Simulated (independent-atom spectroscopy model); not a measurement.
**Simulated characterisation of RbNdS₂**

Density 4.198 g/cm³ (from a cell in the Crystallography Open Database); formula mass 294 g/mol; mass fractions Rb 29.1 %, Nd 49.1 %, S 21.8 %.

**Electron-excited X-ray lines.** Calculated thin-foil intensities (RBEB ionisation, xraylib yields and rates) for an ideal detector. Only a fixed set of main lines is modelled (Kα, Kβ; from Sc Lℓ, Lη, Lα, Lβ1-4,6,15, Lγ1-3; from Gd Mα and Mβ, which are rough), and Siegbahn partners within 80 eV are merged at their weighted mean. Lines under 0.5 % are left out.

Conditions: 80 keV beam, spectrum up to 20 keV.

```tsv
energy (keV)	assignment	relative intensity
1.482	Rb Lℓ	2.3
1.542	Rb Lη	0.87
1.694	Rb Lα1,2	57.3
1.752	Rb Lβ1	24.5
1.823	Rb Lβ3,4	3.4
2.307	S Kα1,2	100.0
2.464	S Kβ1,3	6.2
4.633	Nd Lℓ	1.8
5.146	Nd Lη	0.55
5.228	Nd Lα1,2	46.2
5.722	Nd Lβ1	20.0
5.723	Nd Lβ4	3.0
5.829	Nd Lβ3	4.5
6.090	Nd Lβ2,15	7.6
6.604	Nd Lγ1	3.4
6.894	Nd Lγ2,3	1.8
13.375	Rb Kα1,2	26.3
14.958	Rb Kβ1,3	4.1
```

**Photon attenuation.** Calculated by the mixture rule from the Elam, Ravel and Sieber tables (narrow beam).

```tsv
hν (keV)	μ/ρ (cm²/g)	half-value layer (mm)	photo (%)	coherent (%)	incoherent (%)
15	47.83	0.0345	96.7	3.1	0.2
17.48	52.65	0.0314	97.5	2.4	0.2
20	36.94	0.0447	96.9	2.8	0.3
30	12.42	0.133	94.2	4.9	0.9
40	5.717	0.289	91.1	6.9	2.1
40.2	5.641	0.293	91.0	6.9	2.1
190	0.3575	4.62	63.1	7.6	29.3
200	0.3233	5.11	60.4	7.7	31.9
300	0.1662	9.93	38.1	7.0	55.0
621	0.08185	20.2	12.1	3.5	84.5
```

**Electron mean free paths.** Calculated: TPP-2M for λ, Dirac partial waves of free atoms for elastic scattering, and the effective attenuation length L = λ(1 − 0.738 ω), ω being the single-scattering albedo. The TPP-2M gap parameter is set to 0, which shortens the paths if the solid is an insulator. Both formulas are extrapolated above 2 keV.

TPP-2M valence count per formula unit: 22; free-electron plasmon energy 16.1 eV.

| energy (eV) | inelastic λ (nm) | elastic (nm) | transport (nm) | albedo | attenuation length (nm) |
| --- | --- | --- | --- | --- | --- |
| 700 | 1.71 | 1.06 | 5.54 | 0.236 | 1.41 |
| 1000 | 2.24 | 1.29 | 8.33 | 0.212 | 1.89 |
| 1200 | 2.58 | 1.44 | 10.4 | 0.198 | 2.20 |
| 1400 | 2.91 | 1.57 | 12.6 | 0.187 | 2.51 |
| 2360 | 4.42 | 2.17 | 25.2 | 0.149 | 3.93 |
| 3000 | 5.37 | 2.52 | 35.1 | 0.133 | 4.85 |
| 7460 | 11.5 | 4.63 | 135 | 0.079 | 10.8 |
| 10000 | 14.7 | 5.66 | 210 | 0.066 | 14.0 |
